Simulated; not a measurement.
**SnP (I4mm) as a metal**

```
Sn P
1.0
    -1.89890    1.89890    2.94240
     1.89890   -1.89890    2.94240
     1.89890    1.89890   -2.94240
Sn P
1 1
Direct
  0.99358 0.99358 0.00000
  0.43442 0.43442 0.00000
```

The conventional cell has a = 3.798 Å, b = 3.798 Å, c = 5.885 Å, α = 90.00°, β = 90.00°, γ = 90.00°. Sn (atom 1) is surrounded by 5 P at 2.59 to 2.71 Å. P (atom 2) is surrounded by 5 Sn at 2.59 to 2.71 Å.

Unless marked otherwise, the numbers come from LDA, all-electron LAPW, scalar-relativistic. k mesh 14×14×14, fine mesh 20×20×20, Fermi-Dirac smearing of 0.100 eV, basis error target 1 meV/atom. The cell was relaxed by PAW under this functional.

Levels and slopes are solved on a 20×20×20 mesh, and each state is taken as quadratic over its cell.

(1) What is the density of states at the Fermi level, and which bare Sommerfeld coefficient follows?

(2) What Drude plasma energy and σ/τ do the band velocities give?

(3) Which bands cross the Fermi level, and what do they carry?

(4) Map the plane k₃ = 1/2 of the mesh: how many bands lie under the Fermi level at each point, counted from the least on the plane?

(5) On PAW files the program sums the optical response inside the mesh cells, interband lines and its own Drude term. Where does ε₁ rise through zero (a sharp plasmon if ε₂ is small there), and how much light is reflected?

(6) What does PAW give for the same cell?

Answers

(1) N(E_F) = 0.25 states/eV/atom (both spins), so γ = (π²/3) k_B² N(E_F) = 0.59 mJ/(mol-atom K²) without electron-phonon or spin-fluctuation enhancement.

(2) (ħω_p,α)² = (e²/ε₀VN_k) Σ_nkσ (∂E/∂k_α)² δ(E − E_F) gives ħω_p = (9.10, 9.10, 3.86) eV along x, y, z, and σ/τ = ε₀ω_p² = 16.9×10²⁰ Ω⁻¹m⁻¹s⁻¹ along x. Weighted by the density of states, the mean Fermi speed is 1.36×10⁶ m/s; the surface has an area of 13.1 Å⁻² for each spin direction.

(3) 

```tsv
band	filled part	N (states/eV/cell)	speed (10⁶ m/s)	5th to 95th percentile	area (Å⁻²)	filling
1	0.50	0.501	1.36	0.82 to 1.72	13.1	partly filled
```

(4) k₁ runs to the right and k₂ upwards, each from −½ to ½ with 0 in the middle (the axes needn't be at right angles):
```
11111100000000011111
11111000000000001111
11110000011100000011
11100000111111000011
11000001111111100001
10000011111111110000
00000111111111111000
00001111111111111000
00011111111111111100
00011111111111111100
00011111111111111100
00001111111111111000
00001111111111110000
10000111111111100000
11000011111111000001
11100001111110000011
11100000011100000111
11111000000000001111
11111100000000011111
11111110000000111111
```

(5) 

* Fine mesh: 20, 20, 20
* Window top: 25 eV
* Line width: 0.15 eV
* Drude damping: 0.2 eV
* ε₁ rises through zero at x: 1.47, 15.98 eV
* ε₂ there x: 10.99, 0.15
* ε₁ rises through zero at z: 0.72, 16.32 eV
* ε₂ there z: 8.23, 0.19
* Plasma energy (x, y, z): 8.86, 8.86, 3.776 eV
* Reflectivity at 1 eV, x-polarised: 0.9244
* Reflectivity at 2 eV, x-polarised: 0.6186
* Reflectivity at 3 eV, x-polarised: 0.7489

The plasma energy here is the program's own sum at the run's smearing; it differs from the value above by up to 3 %, through mesh and smearing.

(6) N(E_F) = 0.25 states/eV/atom and ħω_p,x = 9.10 eV.

Keep in mind: these sums move with the mesh, by several per cent and more for small sheets; frozen-core PAW files fitted under PBE, their cores solved anew for the functional of the run.

Of two timed runs behind this (LDA band structure; inputs of 2 atoms), the shorter took 7.4 min of wall time and the longer 10 min, on one thread of Arm Neoverse V2. Launch command: `dft run input.yaml --threads 1 --pin off --max-ram 3072MiB --backend cpu --events-out ev --progress --plain --runs-dir out`. The hosts were shared, so the times are rough. The program was a development build.
